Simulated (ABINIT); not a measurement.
Wanted: the native input for an ABINIT 10.8.3 (patched build) run.

```
Task                                            : single point
Functional                                      : PBE
Potentials or basis                             : JTH PAW PBE v2.0
Cutoff                                          : 517 eV
k mesh                                          : 8 × 8 × 8
Occupations                                     : fermi-dirac, width 0.05 eV
Spin                                            : no spin polarisation
Fine-grid cutoff                                : 1034.03 eV
Exchange and correlation inside the PAW spheres : full angular mesh (pawxcdev 0, this build's default; the released program takes 1)
```

Crystal: HfOs.

```
CELL_PARAMETERS angstrom
3.23900 0.00000 0.00000
0.00000 3.23900 0.00000
0.00000 0.00000 3.23900
ATOMIC_POSITIONS crystal
Os 0.50224 0.49180 0.49271
Hf 0.99492 0.99331 0.99091
```

The cell isn't the ideal one: atoms moved at random, drawn with an rms of 0.05 Å.

One way to write it, as run:

run.abi

```
# Pseudopotentials
pp_dirpath "./"
pseudos "Os.GGA_PBE-JTH.xml, Hf.GGA_PBE-JTH.xml"

# Structure
acell 3.239 3.239 3.239 Angstrom
rprim
     1.0000000000     0.0000000000     0.0000000000
     0.0000000000     1.0000000000     0.0000000000
     0.0000000000     0.0000000000     1.0000000000
ntypat 2
znucl 76 72
natom 2
typat 1 2
xcart
     3.0741465855     3.0102023484     3.0157906598
    -0.0310754180    -0.0409727886    -0.0556260387
chkprim 0
chksymtnons 0
tolsym 1.0e-6

# Plane-wave basis
ecut 19.0
pawecutdg 38.0

# k points
kptopt 1
ngkpt 8 8 8
nshiftk 1
shiftk 0.0 0.0 0.0

# Exchange and correlation
ixc 11

# Bands and occupations
nband 14
occopt 3
tsmear 0.00183747

# SCF cycle
nstep 100
tolvrs 1.0e-9

# Output
iomode 3
prtwf 0
prteig 0
prtebands 0
prtden 1
prtvha 1
prtvclmb 1
prtpot 1
```

Potentials or basis: JTH PAW PBE v2.0.

The run is started by

```console
$ abinit run.abi > log 2>&1
```

Results of the run:

```
Pressure                                              : 3.6 GPa
Largest force                                         : 0.211 eV/Å
Band gap on the k mesh                                : none (metal or under the smearing width)
Valence electrons inside the program's atomic spheres : Os 6.49; Hf 9.59
```

It took 100 s on 1 thread of Arm Neoverse V1, on a shared host, peak memory 0.22 GiB.
